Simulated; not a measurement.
**InTe: what the smearing changes**

An exercise on one series of results from a longer session: the logs are not shown, and one member is left open.

Method: DFT, PBE, all-electron LAPW, scalar-relativistic.

## Starting point

The structure is cubic, space group Pm-3m (No. 221). Conventional cell: a = 3.610 Å, b = 3.610 Å, c = 3.610 Å, α = 90.00°, β = 90.00°, γ = 90.00°. In (site symmetry m-3m) is surrounded by 8 Te at 3.13 Å. Around Te (site symmetry m-3m) lie 8 In at 3.13 Å.

As a file:

```cif
data_structure
_symmetry_space_group_name_H-M 'P 1'
_symmetry_Int_Tables_number 1
_cell_length_a 3.6100
_cell_length_b 3.6100
_cell_length_c 3.6100
_cell_angle_alpha 90.000
_cell_angle_beta 90.000
_cell_angle_gamma 90.000
_cell_volume 47.05
loop_
_atom_site_label
_atom_site_type_symbol
_atom_site_fract_x
_atom_site_fract_y
_atom_site_fract_z
_atom_site_occupancy
In1 In 0.00000 0.00000 0.00000 1
Te1 Te 0.50000 0.50000 0.50000 1
```

The geometry is a database entry used as it stands. It may stem from high pressure or temperature, or be incomplete, so it serves as a test cell.

Atoms are numbered in the order of the input: In1, Te2.

The first run:

Input file input.yaml:

```yaml
crystal:
  lattice:
    - [3.61, 0.0, 0.0]
    - [0.0, 3.61, 0.0]
    - [0.0, 0.0, 3.61]
  atoms:
    - { symbol: In, position: [0.0, 0.0, 0.0] }
    - { symbol: Te, position: [0.5, 0.5, 0.5] }
kpoints:
  mp_grid: { grid: [10, 10, 10] }
scf:
  occupations: { method: gaussian, width: 0.05 }
hamiltonian:
  xc: pbe
  pseudopotentials: { kind: all_electron, lapw: { basis_error: 0.0005 } }
output:
  forces: true
  stress: true
  eigenvalues: true
```

Among the steps run: With Gaussian smearing of 0.05 eV; With Fermi–Dirac smearing of 0.15 eV; With Methfessel–Paxton smearing of 0.2 eV; With Fermi–Dirac smearing of 0.28 eV; With tetrahedron filling.

One table of the session follows, with a row left open; its other results are not shown here.

```
                            smearing  energy from the first row (meV/atom)
        Gaussian smearing of 0.05 eV                                  0.00
     Fermi–Dirac smearing of 0.15 eV                                 -1.77
Methfessel–Paxton smearing of 0.2 eV                                     ?
     Fermi–Dirac smearing of 0.28 eV                                 -7.43
                 tetrahedron filling                                 -4.26
```

Q: Estimate the row for Methfessel–Paxton smearing of 0.2 eV from the others.

**Answer.** energy from the first row (meV/atom): 0.42. In the column «energy from the first row (meV/atom)» it is the highest.

Energies are those extrapolated to zero smearing.

To keep in mind: Spin-orbit coupling is left out, though the cell holds Te; in elements this heavy it can shift bands and gaps by tenths of an eV. Warnings in the runs' records: tetrahedron derivatives may miss energy slope, band table not solved further.

Run times: 5 timed runs behind this (inputs of 2 atoms) took 8.7 to 9.9 s of wall time each (median 9.6 s), on one thread (processor not recorded). The program was a development build.
